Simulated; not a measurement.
The system is HfTe2.

```
Hf Te
1.0
     3.99240    0.00000    0.00000
    -1.99620    3.45752    0.00000
     0.00000    0.00000    7.03236
Hf Te
1 2
Direct
  0.00000 0.00000 0.00000
  0.66667 0.33333 0.75270
  0.33333 0.66667 0.24730
```

The cell is a database's computed one.

Base run:

```yaml
Program: an electronic-structure code
Functional: PBEsol
Potentials_or_basis: all-electron LAPW, scalar-relativistic
Cutoff: 226 eV (chosen from the basis error)
Basis_error_allowed: 0.002 eV/atom
k_mesh: 8 × 8 × 4
Occupations: fermi-dirac, width 0.05 eV
Spin: no spin polarisation
Hubbard_terms: Hf d U = 2 eV
```

Its results: band gap on the k mesh none (metal or under the smearing width); pressure -0.3 GPa; largest force 0.114 eV/Å.

Question: The run is repeated on the same cell with these changes: hubbard terms from Hf d U = 2 eV to none. What comes out?

Answer: Band gap on the k mesh none (metal or under the smearing width); pressure -2.0 GPa; largest force 0.008 eV/Å.

Caveats: this functional lacks dispersion, which binds the layers, so the pressure and a relaxed spacing across them are unreliable; U is the effective U less J, on atomic orbitals that reach past the spheres (some runs); U without spin polarisation on a metal has little footing (some runs); the U is typed as a test and isn't derived for this compound (some runs).

Timing: of two timed runs behind this (inputs of 3 atoms), the shorter needed 27 s of wall time and the longer 38 s, on 2 threads of Intel Xeon at 2.5 GHz (Skylake/Cascade Lake). Launch command: `dft run input.yaml --threads 2 --pin off --max-ram 8192MiB --backend cpu --events-out ev --progress --plain --runs-dir out`. The hosts were shared, and the program was a development build.
